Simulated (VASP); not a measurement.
# Li4HN: single point with PBE

Crystal: Li4HN.

```
Li N H
1.0
    -2.43825    2.43825    4.93845
     2.43825   -2.43825    4.93845
     2.43825    2.43825   -4.93845
Li N H
8 2 2
Cartesian
  1.4356 -0.9460 5.8580
  1.4922 -1.4356 3.3888
  0.9460 3.8739 -1.5497
  1.4922 1.0026 -0.9195
  1.0026 3.3843 0.9195
  1.4356 1.4922 6.4881
  1.0026 0.9460 1.5497
  0.9460 1.4356 4.0189
  0.0000 0.0000 0.0000
  0.0000 2.4383 2.4692
  0.0000 0.0000 4.9384
  2.4383 0.0000 2.4692
```

```yaml
Program: VASP 6.6.1
Task: single point
Functional: PBE
Potentials_or_basis: VASP PAW PBE potentials, release 64 (Li_GW, N_GW, H_GW)
Cutoff: 550 eV
k_mesh: 8 × 8 × 8
Occupations: gaussian, width 0.05 eV
Spin: no spin polarisation
Further_INCAR_settings: ALGO = Normal; EDIFF = 1.00e-06
```

The pressure is -0.1 GPa and the largest force is 0.074 eV/Å. The band gap on the k mesh is 2.05 eV, indirect (least direct gap 2.43 eV).

Forces on the atoms (eV/Å):
```
Li  -0.059  0.036 -0.027
Li   0.036  0.059 -0.027
Li  -0.036 -0.059 -0.027
Li   0.036  0.059  0.027
N    0.000  0.000  0.000
N    0.000  0.000  0.000
Li   0.059 -0.036 -0.027
Li  -0.059  0.036  0.027
Li   0.059 -0.036  0.027
Li  -0.036 -0.059  0.027
H    0.000  0.000  0.000
H    0.000  0.000  0.000
```

Stress tensor (GPa, compression positive):
```
-0.17  0.00  0.00
 0.00 -0.17  0.00
 0.00  0.00  0.16
```

Levels at points of the mesh, in eV from the valence-band top:
| k point | band 6 | band 7 | band 8 | band 9 | band 10 | band 11 | band 12 | band 13 | band 14 | band 15 |
| --- | --- | --- | --- | --- | --- | --- | --- | --- | --- | --- |
| (0.00, 0.00, 0.00) | -0.88 | -0.88 | -0.83 | -0.37 | -0.37 | 2.05 | 4.24 | 4.52 | 4.72 | 4.72 |
| (0.50, 0.00, 0.00) | -0.81 | -0.72 | -0.55 | -0.55 | -0.26 | 2.39 | 2.93 | 4.12 | 5.54 | 5.72 |
| (0.50, 0.50, 0.00) | -1.82 | -1.00 | -1.00 | -0.15 | -0.15 | 3.55 | 3.55 | 4.60 | 4.60 | 6.77 |
| (0.50, 0.50, 0.50) | -0.87 | -0.60 | -0.60 | -0.34 | -0.34 | 4.06 | 4.06 | 4.52 | 4.52 | 5.18 |

It took 2.5 min on 1 thread of Intel(R) Xeon(R) 6975P-C (Granite Rapids) (shared host), peak memory 0.43 GiB.

A k mesh can miss the band edges. PBE gaps usually lie below the measured ones, often by a third to a half.
